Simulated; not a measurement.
**CaC2 (R-3m), zone-centre modes**

Theory: DFT PBEsol, scalar-relativistic, plane waves, PAW. Settings: plane waves to 420 eV, k-mesh 8×8×4 (Γ-centred), Gaussian smearing 0.05 eV. No spin polarisation.

Reference structure (relaxed at this level; it needn't be the usual structure):

```
Ca C
1.0
     3.82423    0.00000    0.00000
    -1.91212   -1.10396   -3.89478
     0.00000    6.62377    0.00000
Ca C
2 4
Cartesian
  1.9121 3.3119 0.0000
  0.0000 0.0000 0.0000
  0.0000 4.4158 -1.3210
  1.9121 1.1040 -1.3210
  0.0000 4.4158 -2.5738
  1.9121 1.1040 -2.5738
```

Harmonic modes by finite displacements of 0.02 Å, without the LO–TO term. The cell doubles the primitive one, so its zone centre also holds the primitive cell's point q = (0, 0, 1/2).

Problem. At this geometry, is the structure stable against these modes?

Solution. No: 1 mode is unstable, the strongest at 115i cm⁻¹.

Problem. List the wavenumbers in cm⁻¹.

Solution. 115i, 0, 0, 0, 123, 203, 229, 230, 243, 244, 249, 257, 272, 272, 299, 344, 1907, 1909.

Cost: 1 run of about 2.1 core-minutes, on Arm Neoverse V2 (shared hosts).